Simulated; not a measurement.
## Two runs on BiSe

The cell is the one relaxed in the Materials Project (mp-568844), not relaxed further here; entries there can be hypothetical.

First run: DFT, PBE, PAW with the program's default frozen-core files, fully relativistic files with spin-orbit coupling.

Command: `dft run input.yaml --threads 1 --pin off --max-ram 2048MiB --backend cpu --events-out ev --progress --plain --runs-dir out` The run took 32 s on 1 thread of Arm Neoverse V1, with other jobs on the host.

```yaml
crystal:
  lattice:
    - [0.0, 3.080059, 3.080059]
    - [3.080059, 0.0, 3.080059]
    - [3.080059, 3.080059, 0.0]
  atoms:
    - { symbol: Bi, position: [0.0, 0.0, 0.0] }
    - { symbol: Se, position: [0.5, 0.5, 0.5] }
kpoints:
  mp_grid: { grid: [9, 9, 9] }
  band_path:
    path:
      - [0.0, 0.0, 0.0]
      - [0.5, 0.0, 0.5]
      - [0.625, 0.25, 0.625]
      - [0.375, 0.375, 0.75]
      - [0.0, 0.0, 0.0]
      - [0.5, 0.5, 0.5]
      - [0.5, 0.25, 0.75]
      - [0.5, 0.0, 0.5]
    npoints: 5
scf:
  occupations: { method: fermi_dirac, width: 0.03 }
hamiltonian:
  xc: pbe
  pseudopotentials: { kind: paw_fr }
output:
  forces: true
  stress: true
  eigenvalues: true
  efg: { contact_densities: true }
magnetization:
  noncollinear: true
  spin_orbit: true
```

Result: converged; pressure 1.50 GPa; 9 SCF iterations.

A second run of a changed input logged this at its end:

```
Error: inconsistent input (hamiltonian.hubbard.sites[].l, hamiltonian.hubbard.sites[].shell): the file of Se doesn't list 4f, and it can't be added: PBE doesn't bind the shell 4f of the free atom, whose level lies at +1.12 eV. Type an atom or ion with it (hamiltonian.pseudopotentials.projection_atoms), take another file or name another shell
```

What was wrong with the input?

A U on a shell that isn't there, by this change (others could give a like log):
```diff
@@ -22,7 +22,9 @@
 scf:
   occupations: { method: fermi_dirac, width: 0.03 }
+  max_iter: 100
 hamiltonian:
   xc: pbe
   pseudopotentials: { kind: paw_fr }
+  hubbard: { sites: [{ species: Se, l: f, u_eff: 30.0 }] }
 output:
   forces: true
```
